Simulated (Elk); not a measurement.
# MnO in Elk: the effect of Hubbard term

The system is MnO.

```
CELL_PARAMETERS angstrom
0.00000 2.22391 2.22391
2.22391 0.00000 2.22391
2.22391 2.22391 0.00000
ATOMIC_POSITIONS crystal
Mn 0.00000 0.00000 0.00000
O 0.50000 0.50000 0.50000
```

The cell is a database's computed one.

Alike in all runs:

- Program: Elk 11.2.3 (patched build)
- Task: density of states
- Functional: PBEsol
- Potentials or basis: APW+lo
- rgkmax: 8
- k mesh: 8 × 8 × 8
- Occupations: fermi-dirac, width 0.05 eV
- Spin: collinear spin, ferromagnetic start
- Seed fields in the spheres: [4.0, 0.0] a.u.
- Double counting (1 fully localised limit, 2 around mean field): FLL
- tasks: [0, 10]
- Muffin-tin radii: O 1.68, Mn 2.24 bohr
- gmaxvr: 14
- lmaxapw: 9
- lmaxo: 8
- nrmtscf: 1.5

One run gave: moment 4.73 μB. Which Hubbard term did it use?
A. Mn d U = 4 eV
B. none
C. Mn d U = 6 eV
D. Mn d U = 2 eV

B.

| Hubbard term | moment (μB) |
| --- | --- |
| none | 4.73 |
| Mn d U = 2 eV | 4.99 |
| Mn d U = 4 eV | 5.00 |
| Mn d U = 6 eV | 5.00 |

Caveats: no other magnetic states were tried; a cell with one magnetic atom can't hold antiferromagnetic order, which such compounds often take; the moments came out against the seed fields (some runs); their overall sign has no meaning (some runs); semilocal functionals often make such compounds metallic where correlation or magnetic order opens a gap, which also shifts bond lengths (some runs).

Timing: 4 timed runs behind this (inputs of 2 atoms) took 84 to 90 s of wall time each, on 2 threads of Arm Neoverse V1. Launch command: `OMP_NUM_THREADS=2 elk`. The hosts were shared with other jobs.
